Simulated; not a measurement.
**InGaP₂: distorted cells**

Theory: DFT PBE, scalar-relativistic, plane waves, PAW.

Settings: cutoff 420 eV, Γ-centred mesh 12×12×12 on the computed 4-atom cell, Gaussian smearing of 0.05 eV; no spin polarisation.

Reference cell:

```xyz
4
Lattice="2.0274 1.1705 6.6343 -2.0274 1.1705 6.6343 0.0000 -2.3410 6.6343" Properties=species:S:1:pos:R:3 pbc="T T T"
In    0.0000    0.0000    9.9564
Ga    0.0000    0.0000    0.0044
P     0.0000    0.0000    2.3799
P     0.0000    0.0000   12.5381
```

Each variant moves atoms of this cell by the vectors given, if any (Å), and then applies a symmetric strain (tensor components, Cartesian axes). The reference cell isn't relaxed at this level. Energies are per atom at zero smearing, counted from the lowest variant. Pressure is positive in compression.

1. strain (xx yy zz yz xz xy, %) 1.04 1.04 4.04 0.00 0.00 0.00; moves: In1 (0.000, 0.000, -0.038); Ga2 (0.000, 0.000, -0.058); P3 (0.000, 0.000, -0.002); P4 (0.000, 0.000, 0.098)
2. strain (xx yy zz yz xz xy, %) -2.66 -2.66 -1.16 0.00 0.00 0.00; moves: In1 (0.000, 0.000, 0.040); Ga2 (0.000, 0.000, -0.005); P3 (0.000, 0.000, 0.120); P4 (0.000, 0.000, -0.155)
3. strain (xx yy zz yz xz xy, %) 2.01 2.01 -6.99 0.00 0.00 0.00; moves: In1 (0.000, 0.000, 0.005); Ga2 (0.000, 0.000, -0.035); P3 (0.000, 0.000, -0.065); P4 (0.000, 0.000, 0.095)

| result | ΔE (meV/atom) | P (GPa) | largest force (eV/Å) | gap on mesh (eV) |
| --- | --- | --- | --- | --- |
| A | 35.0 | 3.27 | 2.20 | 0.60 |
| B | 51.3 | 6.61 | 2.60 | 0.91 |
| C | 0.0 | -3.05 | 1.09 | 0.18 |

Q: Which variant gave which result?

A: A is 3, B is 2, C is 1. The pressure falls as the cell grows: from the smallest volume to the largest the variants are 2, 3, 1.

Time and hardware: 3 timed runs behind this (PBE single point; inputs of 4 atoms) took 72 to 91 s of wall time each, on one thread (processor not recorded). Launch command: `dft run input.yaml --threads 1 --pin off --max-ram 1331MiB --backend cpu --events-out ev --progress --plain --runs-dir out`. The program was a development build.
